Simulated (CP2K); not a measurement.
The system is Al2O3.

```
CELL_PARAMETERS angstrom
6.02149 0.00000 0.00000
5.27333 2.90695 0.00000
5.27333 1.35720 2.57068
ATOMIC_POSITIONS crystal
Al 0.30674 0.30674 0.30674
Al 0.80706 0.80706 0.80706
O 0.19349 0.19349 0.19349
O 0.41788 0.41788 0.41788
O 0.97183 0.97183 0.97183
```

Measurements of this composition are mostly on another form, of space group No. 167.

Base run:

```yaml
Program: CP2K 2026.2
Functional: PBE
Potentials_or_basis: GTH_POTENTIALS Al GTH-PBE-q3, O GTH-PBE-q6; DZVP-MOLOPT-SR-GTH basis
Density_cutoff: 8163 eV
k_mesh: 10 × 10 × 10
Occupations: fermi-dirac, width 0.05 eV
Spin: no spin polarisation
```

Its results: band gap on the k mesh 4.33 eV, direct; pressure 7.0 GPa; largest force 0.063 eV/Å.

Problem. The run is repeated on the same cell with these changes: potentials or basis from GTH_POTENTIALS Al GTH-PBE-q3, O GTH-PBE-q6; DZVP-MOLOPT-SR-GTH basis to POTENTIAL_UZH Al GTH-SCAN-q3, O GTH-SCAN-q6; DZVP-MOLOPT-SR-GTH basis; potentials from Al GTH-PBE-q3 of GTH_POTENTIALS, O GTH-PBE-q6 of GTH_POTENTIALS to Al GTH-SCAN-q3 of POTENTIAL_UZH, O GTH-SCAN-q6 of POTENTIAL_UZH. What comes out?

Solution. Band gap on the k mesh 4.55 eV, direct; pressure 4.5 GPa; largest force 0.052 eV/Å.

Caveats: the basis of atomic orbitals isn't converged, which shifts pressures, moduli and gaps; the potentials were made for another functional, which shifts forces and pressure (some runs).

A k mesh can miss the band edges.

Run times: two timed runs behind this (PBE single point; inputs of 5 atoms) took 2.1 min of wall time each, on one thread of Arm Neoverse V2. Launch command: `OMP_NUM_THREADS=1 cp2k.psmp -i al2o3_scf.inp -o al2o3_scf.out`. The hosts were shared with other jobs, which can slow a run.
